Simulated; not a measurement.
The system is BaZnAsF.

```
Ba As Zn F
1.0
     4.29923    0.00000    0.00000
     0.00000    4.29923    0.00000
     0.00000    0.00000    9.62169
Ba As Zn F
2 2 2 2
Direct
  0.50000 0.00000 0.16451
  0.00000 0.50000 0.83549
  0.50000 0.00000 0.65661
  0.00000 0.50000 0.34339
  0.00000 0.00000 0.50000
  0.50000 0.50000 0.50000
  0.00000 0.00000 0.00000
  0.50000 0.50000 0.00000
```

The cell is a database's computed one.

```yaml
Program: an electronic-structure code
Task: relaxation of cell and atoms
Functional: PBEsol
Dispersion: D4
Potentials_or_basis: built-in PAW
Cutoff: "420 eV (not typed: the program's choice for these potentials)"
k_mesh: 6 × 6 × 3
Occupations: fermi-dirac, width 0.05 eV
Spin: no spin polarisation
```

At the start: volume 22.23 Å³/atom.

**Question.** Where does the relaxation end?

**Answer.** It ends after 9 steps and the volume is 20.28 Å³/atom (-8.8 %); space group P4/nmm (No. 129, to 0.05 Å).

The path:
| step | energy change (eV) | largest force (eV/Å) | volume (Å³) |
| --- | --- | --- | --- |
| 1 | 0.0000 | 0.2934 | 177.84 |
| 2 | -0.1350 | 0.4906 | 153.78 |
| 3 | -0.2562 | 0.0696 | 164.38 |
| 4 | -0.2610 | 0.0915 | 162.85 |
| 5 | -0.2619 | 0.0916 | 162.43 |
| 6 | -0.2627 | 0.0032 | 162.55 |
| 7 | -0.2525 | 0.0037 | 162.55 |
| 8 | -0.2530 | 0.0007 | 162.22 |
| 9 | -0.2526 | 0.0007 | 162.22 |

Final structure:
```cif
data_structure
_symmetry_space_group_name_H-M 'P 1'
_symmetry_Int_Tables_number 1
_cell_length_a 4.1705
_cell_length_b 4.1705
_cell_length_c 9.3266
_cell_angle_alpha 90.000
_cell_angle_beta 90.000
_cell_angle_gamma 90.000
_cell_volume 162.22
loop_
_atom_site_label
_atom_site_type_symbol
_atom_site_fract_x
_atom_site_fract_y
_atom_site_fract_z
_atom_site_occupancy
Ba1 Ba 0.50000 0.00000 0.16529 1
Ba2 Ba 0.00000 0.50000 0.83471 1
As1 As 0.50000 0.00000 0.65881 1
As2 As 0.00000 0.50000 0.34119 1
Zn1 Zn 0.00000 0.00000 0.50000 1
Zn2 Zn 0.50000 0.50000 0.50000 1
F1 F 0.00000 0.00000 0.00000 1
F2 F 0.50000 0.50000 0.00000 1
```

Caveat: the plane-wave basis is chosen anew once the cell has moved, so the energies of steps on either side of that aren't comparable; the PAW data sets come from PBE, with cores solved anew for the run's functional, which leaves a small shift of forces and pressure.

The PBEsol+D4 cell relaxation behind this (8 atoms in its input) needed 44 s of wall time on 4 threads of Arm Neoverse V1, with a peak memory of 0.69 GiB. Launch command: `dft run input.yaml --threads 4 --pin off --max-ram 11264MiB --backend cpu --events-out ev --progress --plain --runs-dir out`. The host was shared with other jobs. The program was a development build.
